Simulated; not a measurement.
**Gd: the effect of functional**

Gd:

```
CELL_PARAMETERS angstrom
3.63600 0.00000 0.00000
-1.81800 3.14887 0.00000
0.00000 0.00000 5.78260
ATOMIC_POSITIONS crystal
Gd 0.66667 0.33333 0.75000
Gd 0.33333 0.66667 0.25000
```

Alike in all runs:

```yaml
Program: an electronic-structure code
Task: band structure
Potentials_or_basis: all-electron LAPW, scalar-relativistic
Cutoff: 156 eV (chosen from the basis error)
Basis_error_allowed: 0.001 eV/atom
k_mesh: 8 × 8 × 5
Occupations: fermi-dirac, width 0.05 eV
Spin: collinear spin, ferromagnetic start
Starting_moments: "[7.0, 7.0] μB"
```

**Question.** One run gave: pressure 0.9 GPa; moment 15.87 μB. Which functional did it use?
A. r2SCAN
B. PBE
C. PBEsol

**Answer.** A.

```csv
functional,pressure (GPa),moment (μB)
PBEsol,-1.8,15.21
r2SCAN,0.9,15.87
PBE,0.6,15.23
```

Caveats: an open f shell can end in a state above the lowest.

Run times: 3 timed runs behind this (inputs of 2 atoms) took 17 to 31 s of wall time each, on 2 threads of Intel Xeon Platinum 8488C (Sapphire Rapids). The hosts were shared, and the program was a development build.
